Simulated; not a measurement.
Runs of the program on Sr. Symmetry: Im-3m, No. 229, cubic system. Conventional cell: a = 4.870 Å, b = 4.870 Å, c = 4.870 Å, α = 90.00°, β = 90.00°, γ = 90.00°. Around Sr (site symmetry m-3m) lie 8 Sr at 4.22 Å. This isn't the form of Sr at room conditions, which is fcc.

```tsv
task	level	potentials or basis	spin	cell	k mesh	cutoff (eV)	smearing	optics k mesh	broadening	basis xc grid	basis error allowed	other keys	gap on the mesh (eV)	pressure (GPa)	moment (μB)
optical spectrum	PBEsol+D3(BJ)	all-electron LAPW, scalar-relativistic	collinear, ferromagnetic start	as given	8 × 8 × 8	81	fermi-dirac 0.1 eV	12 × 12 × 12	0.1 eV	3	0.0005 eV/atom	basis.xc_grid = 3	none	-	0.00
single point	PBE	all-electron LAPW, scalar-relativistic	off	as given	8 × 8 × 8	73	fermi-dirac 0.05 eV	-	-	-	0.001 eV/atom	-	none	-0.7	-
band structure	r2SCAN	all-electron LAPW, scalar-relativistic	collinear, ferromagnetic start	as given	8 × 8 × 8	80	fermi-dirac 0.15 eV	-	-	-	0.0005 eV/atom	-	-	-0.3	0.00
single point	PBE	all-electron LAPW, scalar-relativistic	off	as given	6 × 6 × 6	62	fermi-dirac 0.02 eV	-	-	-	0.003 eV/atom	-	none	-0.9	-
single point	PBE	all-electron LAPW, scalar-relativistic	off	cell strained at random at fixed volume	8 × 8 × 8	75	fermi-dirac 0.05 eV	-	-	-	0.001 eV/atom	-	none	-0.7	-
band structure	rPW86-PBE+D3(BJ)	all-electron LAPW, relativistic spinors	SOC, no magnetisation	volume scaled by 0.96	6 × 6 × 6	84	fermi-dirac 0.025 eV	-	-	-	0.0005 eV/atom	-	-	(a)	-
band structure	LDA	all-electron LAPW, scalar-relativistic	collinear, ferromagnetic start	as given	8 × 8 × 8	81	methfessel-paxton 0.15 eV	-	-	-	0.0005 eV/atom	-	-	-2.0	0.00
```

Problem. Fill in the values left out.

Solution. (a) -1.1.

Caveats: the cell was measured hot, at 901 K; the starting moments weren't kept (some runs); pairwise dispersion overbinds metals, which lowers pressure and volume (some runs); the k mesh is thin for a metal, which can move the energy by tens of meV per atom (some runs); local fields are left out (some runs); spectra need much finer meshes, so this one isn't converged (some runs); independent-particle spectra lack excitons (some runs).

A k mesh can miss the band edges, and rows without SOC leave out spin-orbit coupling on Sr.

A gap of «none» marks a metal or a gap under the smearing width.

The runs don't all hold the same shells in valence.

Timing: 7 timed runs behind this took 0.88 to 53 s of wall time each (median 12 s), on one thread of Arm Neoverse V1. Among them: PBE single point (3 runs), 0.88 to 13 s each; LDA band structure, 7.1 s; r2SCAN band structure, 12 s; rPW86-PBE+D3(BJ) band structure with spin-orbit coupling, 17 s. Launch command: `dft run input.yaml --threads 1 --pin off --max-ram 2560MiB --backend cpu --events-out ev --progress --plain --runs-dir out`. The times give a sense of scale, and aren't a controlled comparison. The hosts were shared with other jobs. The program was a development build.
